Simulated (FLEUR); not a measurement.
A run of FLEUR MaX-R8.1 (later development tree) is set up as follows.

The input inp.xml:

```xml
<?xml version="1.0" encoding="UTF-8" standalone="no"?>
<fleurInput fleurInputVersion="0.39">
   <comment>
      MoPt2                                                                                               
   </comment>
   <calculationSetup>
      <cutoffs Kmax="4.62" Gmax="14.3" GmaxXC="14.3" numbands="0"/>
      <scfLoop itmax="80" minDistance="0.0001" maxIterBroyd="30" imix="Anderson" alpha="0.05" precondParam="0.0" spinf="2.0" sdNocoIR="T"/>
      <coreElectrons ctail="F" frcor="F" kcrel="0" coretail_lmax="0"/>
      <xcFunctional name="LibXC" relativisticCorrections="F">
         <LibXCName exchange="mgga_x_r2scan" correlation="mgga_c_r2scan"/>
         <AuxGGA exchange="117" correlation="130"/>
      </xcFunctional>
      <magnetism jspins="1"/>
      <soc l_soc="F" theta="0.0" phi="0.0" spav="F"/>
      <expertModes spex="0" secvar="F"/>
      <geometryOptimization l_f="F" forcealpha="1.0" forcemix="BFGS" epsdisp="0.00001" epsforce="0.00001"/>
      <ldaU l_linMix="F" mixParam="0.05" spinf="1.0"/>
   </calculationSetup>
   <cell>
      <bzIntegration valenceElectrons="50.0" mode="hist" fermiSmearingEnergy="0.00183747">
         <kPointListSelection listName="default-1"/>
         <!-- k-points included here -->
         <xi:include xmlns:xi="http://www.w3.org/2001/XInclude" href="kpts.xml"> </xi:include>
      </bzIntegration>
      <!-- symmetry operations included here -->
      <xi:include xmlns:xi="http://www.w3.org/2001/XInclude" href="sym.xml"> </xi:include>
      <bulkLattice scale="1.0">
         <bravaisMatrix>
            <row-1>   -2.5964836952004000     3.6991388889044998     7.7837819072273993</row-1>
            <row-2>    2.5964836952004000    -3.6991388889044998     7.7837819072273993</row-2>
            <row-3>    2.5964836952004000     3.6991388889044998    -7.7837819072273993</row-3>
         </bravaisMatrix>
      </bulkLattice>
   </cell>
   <atomSpecies>
      <species name="Platinum (Pt)" element="Pt" atomicNumber="78">
         <mtSphere radius="2.12" gridPoints="701" logIncrement="0.019"/>
         <atomicCutoffs lmax="8" lnonsphr="8"/>
         <electronConfig flipSpins="F">
            <coreConfig>(1s1/2) (2s1/2) (2p1/2) (2p3/2) (3s1/2) (3p1/2) (3p3/2) (4s1/2) (3d3/2) (3d5/2) (4p1/2) (4p3/2) (4d3/2) (4d5/2) (4f5/2) (4f7/2)</coreConfig>
            <valenceConfig>(5s1/2) (5p1/2) (5p3/2) (6s1/2) (5d3/2) (5d5/2)</valenceConfig>
            <stateOccupation state="(6s1/2)" spinUp="0.500000" spinDown="0.500000"/>
            <stateOccupation state="(5d3/2)" spinUp="1.800000" spinDown="1.800000"/>
            <stateOccupation state="(5d5/2)" spinUp="2.700000" spinDown="2.700000"/>
         </electronConfig>
         <energyParameters s="6" p="6" d="5" f="5"/>
         <lo type="SCLO" l="0" n="5" eDeriv="0"/>
         <lo type="SCLO" l="1" n="5" eDeriv="0"/>
         <lo type="SCLO" l="1" n="5" eDeriv="1"/>
         <lo type="SCLO" l="2" n="5" eDeriv="2"/>
         <lo type="SCLO" l="3" n="5" eDeriv="2"/>
      </species>
      <species name="Molybdenum (Mo)" element="Mo" atomicNumber="42">
         <mtSphere radius="2.4" gridPoints="793" logIncrement="0.016"/>
         <atomicCutoffs lmax="10" lnonsphr="10"/>
         <electronConfig flipSpins="F">
            <coreConfig>(1s1/2) (2s1/2) (2p1/2) (2p3/2) (3s1/2) (3p1/2) (3p3/2) (3d3/2) (3d5/2)</coreConfig>
            <valenceConfig>(4s1/2) (4p1/2) (4p3/2) (5s1/2) (4d3/2) (4d5/2)</valenceConfig>
            <stateOccupation state="(5s1/2)" spinUp="0.500000" spinDown="0.500000"/>
            <stateOccupation state="(4d3/2)" spinUp="1.000000" spinDown="1.000000"/>
            <stateOccupation state="(4d5/2)" spinUp="1.500000" spinDown="1.500000"/>
         </electronConfig>
         <energyParameters s="5" p="5" d="4" f="4"/>
         <lo type="SCLO" l="0" n="4" eDeriv="0"/>
         <lo type="SCLO" l="1" n="4" eDeriv="0"/>
         <lo type="SCLO" l="1" n="4" eDeriv="1"/>
         <lo type="SCLO" l="2" n="4" eDeriv="2"/>
         <lo type="SCLO" l="3" n="4" eDeriv="2"/>
      </species>
   </atomSpecies>
   <atomGroups>
      <atomGroup species="Platinum (Pt)">
         <relPos label="                   1">.3530000000 .3530000000 .0000000000</relPos>
         <relPos label="                   2">-.3530000000 -.3530000000 .0000000000</relPos>
         <force calculate="T" relaxXYZ="TTT"/>
      </atomGroup>
      <atomGroup species="Molybdenum (Mo)">
         <relPos label="                   3">.0000000000 .0000000000 .0000000000</relPos>
         <force calculate="T" relaxXYZ="TTT"/>
      </atomGroup>
   </atomGroups>
   <output dos="F" band="F" slice="F">
      <checks vchk="F" cdinf="F"/>
      <bandDOS minEnergy="-.5*Htr" maxEnergy="0.5*Htr" sigma="0.015" storeEVData="T"/>
      <vacuumDOS vacdos="F" integ="F" star="F" nstars="0" locx1="0.0" locy1="0.0" locx2="0.0" locy2="0.0" nstm="0" tworkf="0.0"/>
      <unfoldingBand unfoldBand="F" supercellX="1" supercellY="1" supercellZ="1"/>
      <plotting iplot="0" polar="F">
         <plot TwoD="T" vec1="  1.0  0.0  0.0" vec2="  0.0  1.0  0.0" vec3="  0.0  0.0  1.0" zero="  0.0  0.0  0.0" file="plot"/>
      </plotting>
      <chargeDensitySlicing numkpt="0" minEigenval="0.0" maxEigenval="0.0" nnne="0" pallst="F"/>
      <specialOutput eonly="F"/>
      <moessbauerParams electricFieldGradient="T" isomerShift="T" coreHyperfine="T" valenceHyperfine="T"/>
      <magneticCircularDichroism mcd="F" energyLo="-10.0" energyUp="0.0"/>
   </output>
  <!-- We include the file relax.xml here to enable relaxations (see documentation) -->
  <xi:include xmlns:xi="http://www.w3.org/2001/XInclude" href="relax.xml"> <xi:fallback/> </xi:include>
</fleurInput>
```

crystal.txt

```
MoPt2
&input cartesian=F /
-1.3740000000  1.9575000000  4.1190000000
1.3740000000  -1.9575000000  4.1190000000
1.3740000000  1.9575000000  -4.1190000000
1.8897261246
1.0 1.0 1.0

3
78 0.3530000000  0.3530000000  0.0000000000
78 0.6470000000  0.6470000000  0.0000000000
42 0.0000000000  0.0000000000  0.0000000000

&kpt div1=12 div2=12 div3=12 gamma=T /
```

Contents of inp.xml (bands):

```
<?xml version="1.0" encoding="UTF-8" standalone="no"?>
<fleurInput fleurInputVersion="0.39">
   <comment>
      MoPt2                                                                                               
   </comment>
   <calculationSetup>
      <cutoffs Kmax="4.62" Gmax="14.3" GmaxXC="14.3" numbands="0"/>
      <scfLoop itmax="80" minDistance="0.0001" maxIterBroyd="30" imix="Anderson" alpha="0.05" precondParam="0.0" spinf="2.0" sdNocoIR="T"/>
      <coreElectrons ctail="F" frcor="F" kcrel="0" coretail_lmax="0"/>
      <xcFunctional name="LibXC" relativisticCorrections="F">
         <LibXCName exchange="mgga_x_r2scan" correlation="mgga_c_r2scan"/>
         <AuxGGA exchange="117" correlation="130"/>
      </xcFunctional>
      <magnetism jspins="1"/>
      <soc l_soc="F" theta="0.0" phi="0.0" spav="F"/>
      <expertModes spex="0" secvar="F"/>
      <geometryOptimization l_f="F" forcealpha="1.0" forcemix="BFGS" epsdisp="0.00001" epsforce="0.00001"/>
      <ldaU l_linMix="F" mixParam="0.05" spinf="1.0"/>
   </calculationSetup>
   <cell>
      <bzIntegration valenceElectrons="50.0" mode="hist" fermiSmearingEnergy="0.00183747">
         <kPointListSelection listName="path-1"/>
         <!-- k-points included here -->
         <xi:include xmlns:xi="http://www.w3.org/2001/XInclude" href="kpts.xml"> </xi:include>
      </bzIntegration>
      <!-- symmetry operations included here -->
      <xi:include xmlns:xi="http://www.w3.org/2001/XInclude" href="sym.xml"> </xi:include>
      <bulkLattice scale="1.0">
         <bravaisMatrix>
            <row-1>   -2.5964836952004000     3.6991388889044998     7.7837819072273993</row-1>
            <row-2>    2.5964836952004000    -3.6991388889044998     7.7837819072273993</row-2>
            <row-3>    2.5964836952004000     3.6991388889044998    -7.7837819072273993</row-3>
         </bravaisMatrix>
      </bulkLattice>
   </cell>
   <atomSpecies>
      <species name="Platinum (Pt)" element="Pt" atomicNumber="78">
         <mtSphere radius="2.12" gridPoints="701" logIncrement="0.019"/>
         <atomicCutoffs lmax="8" lnonsphr="8"/>
         <electronConfig flipSpins="F">
            <coreConfig>(1s1/2) (2s1/2) (2p1/2) (2p3/2) (3s1/2) (3p1/2) (3p3/2) (4s1/2) (3d3/2) (3d5/2) (4p1/2) (4p3/2) (4d3/2) (4d5/2) (4f5/2) (4f7/2)</coreConfig>
            <valenceConfig>(5s1/2) (5p1/2) (5p3/2) (6s1/2) (5d3/2) (5d5/2)</valenceConfig>
            <stateOccupation state="(6s1/2)" spinUp="0.500000" spinDown="0.500000"/>
            <stateOccupation state="(5d3/2)" spinUp="1.800000" spinDown="1.800000"/>
            <stateOccupation state="(5d5/2)" spinUp="2.700000" spinDown="2.700000"/>
         </electronConfig>
         <energyParameters s="6" p="6" d="5" f="5"/>
         <lo type="SCLO" l="0" n="5" eDeriv="0"/>
         <lo type="SCLO" l="1" n="5" eDeriv="0"/>
         <lo type="SCLO" l="1" n="5" eDeriv="1"/>
         <lo type="SCLO" l="2" n="5" eDeriv="2"/>
         <lo type="SCLO" l="3" n="5" eDeriv="2"/>
      </species>
      <species name="Molybdenum (Mo)" element="Mo" atomicNumber="42">
         <mtSphere radius="2.4" gridPoints="793" logIncrement="0.016"/>
         <atomicCutoffs lmax="10" lnonsphr="10"/>
         <electronConfig flipSpins="F">
            <coreConfig>(1s1/2) (2s1/2) (2p1/2) (2p3/2) (3s1/2) (3p1/2) (3p3/2) (3d3/2) (3d5/2)</coreConfig>
            <valenceConfig>(4s1/2) (4p1/2) (4p3/2) (5s1/2) (4d3/2) (4d5/2)</valenceConfig>
            <stateOccupation state="(5s1/2)" spinUp="0.500000" spinDown="0.500000"/>
            <stateOccupation state="(4d3/2)" spinUp="1.000000" spinDown="1.000000"/>
            <stateOccupation state="(4d5/2)" spinUp="1.500000" spinDown="1.500000"/>
         </electronConfig>
         <energyParameters s="5" p="5" d="4" f="4"/>
         <lo type="SCLO" l="0" n="4" eDeriv="0"/>
         <lo type="SCLO" l="1" n="4" eDeriv="0"/>
         <lo type="SCLO" l="1" n="4" eDeriv="1"/>
         <lo type="SCLO" l="2" n="4" eDeriv="2"/>
         <lo type="SCLO" l="3" n="4" eDeriv="2"/>
      </species>
   </atomSpecies>
   <atomGroups>
      <atomGroup species="Platinum (Pt)">
         <relPos label="                   1">.3530000000 .3530000000 .0000000000</relPos>
         <relPos label="                   2">-.3530000000 -.3530000000 .0000000000</relPos>
         <force calculate="T" relaxXYZ="TTT"/>
      </atomGroup>
      <atomGroup species="Molybdenum (Mo)">
         <relPos label="                   3">.0000000000 .0000000000 .0000000000</relPos>
         <force calculate="T" relaxXYZ="TTT"/>
      </atomGroup>
   </atomGroups>
   <output dos="F" band="T" slice="F">
      <checks vchk="F" cdinf="F"/>
      <bandDOS minEnergy="-.5*Htr" maxEnergy="0.5*Htr" sigma="0.015" storeEVData="T"/>
      <vacuumDOS vacdos="F" integ="F" star="F" nstars="0" locx1="0.0" locy1="0.0" locx2="0.0" locy2="0.0" nstm="0" tworkf="0.0"/>
      <unfoldingBand unfoldBand="F" supercellX="1" supercellY="1" supercellZ="1"/>
      <plotting iplot="0" polar="F">
         <plot TwoD="T" vec1="  1.0  0.0  0.0" vec2="  0.0  1.0  0.0" vec3="  0.0  0.0  1.0" zero="  0.0  0.0  0.0" file="plot"/>
      </plotting>
      <chargeDensitySlicing numkpt="0" minEigenval="0.0" maxEigenval="0.0" nnne="0" pallst="F"/>
      <specialOutput eonly="F"/>
      <moessbauerParams electricFieldGradient="T" isomerShift="T" coreHyperfine="T" valenceHyperfine="T"/>
      <magneticCircularDichroism mcd="F" energyLo="-10.0" energyUp="0.0"/>
   </output>
  <!-- We include the file relax.xml here to enable relaxations (see documentation) -->
  <xi:include xmlns:xi="http://www.w3.org/2001/XInclude" href="relax.xml"> <xi:fallback/> </xi:include>
</fleurInput>
```

Potentials or basis: all-electron, FLAPW.

Launch:

```bash
$ inpgen -f crystal.txt -profile fastHighL
$ # inp.xml edited to the form shown
$ fleur_MPI
$ fleur_MPI   # second run, on inp.xml (bands)
```

Task: What does it give for the band gap along the path?

Result: None (metal or under the smearing width).

Levels at the corners of the path, in eV from the Fermi level:
| point | band 22 | band 23 | band 24 | band 25 | band 26 | band 27 | band 28 | band 29 |
| --- | --- | --- | --- | --- | --- | --- | --- | --- |
| Γ | -3.13 | -2.13 | -1.87 | -1.66 | -0.86 | 1.13 | 2.48 | 5.39 |
| X | -1.03 | -0.96 | 0.33 | 0.46 | 0.76 | 1.77 | 2.14 | 2.30 |
| L | -1.74 | -1.43 | -0.36 | -0.16 | 0.61 | 1.37 | 3.36 | 4.86 |
| T | -2.55 | -0.55 | -0.27 | -0.14 | 0.40 | 0.64 | 3.08 | 5.24 |
| W | -2.65 | -1.78 | -1.64 | 0.13 | 1.04 | 3.12 | 3.15 | 3.88 |
| R | -1.72 | 0.29 | 0.59 | 0.66 | 1.86 | 2.04 | 2.55 | 2.64 |
| X1 | -1.03 | -0.96 | 0.33 | 0.46 | 0.76 | 1.77 | 2.14 | 2.30 |
| Z | -2.85 | -1.87 | -1.36 | -0.77 | 1.20 | 1.27 | 1.79 | 2.24 |
| Γ | -3.13 | -2.13 | -1.87 | -1.66 | -0.86 | 1.13 | 2.48 | 5.39 |
| Y | -2.77 | -2.22 | -1.81 | -1.38 | -0.94 | 0.95 | 1.42 | 1.66 |
| S | -2.73 | -2.63 | -1.88 | -1.06 | 0.25 | 1.28 | 1.82 | 1.91 |
| W | -2.65 | -1.78 | -1.64 | 0.13 | 1.04 | 3.12 | 3.15 | 3.88 |
| L1 | -1.74 | -1.43 | -0.36 | -0.16 | 0.61 | 1.37 | 3.36 | 4.86 |
| Y | -2.77 | -2.22 | -1.81 | -1.38 | -0.94 | 0.95 | 1.42 | 1.66 |
| Y1 | -2.77 | -2.22 | -1.81 | -1.38 | -0.94 | 0.95 | 1.42 | 1.66 |
| Z | -2.85 | -1.87 | -1.36 | -0.77 | 1.20 | 1.27 | 1.79 | 2.24 |

Caveat: the meta-GGA is that of a development version, with a GGA for the radial functions and cores and without core tails; spin-orbit coupling is left out, which moves the levels of the heavy elements.

The r2SCAN band structure behind this (3 atoms in its input) took 17 min on one thread of Arm Neoverse V1. Command: `inpgen -f crystal.txt -profile fastHighL; fleur_MPI; fleur_MPI (bands)`. The host was shared with other jobs.
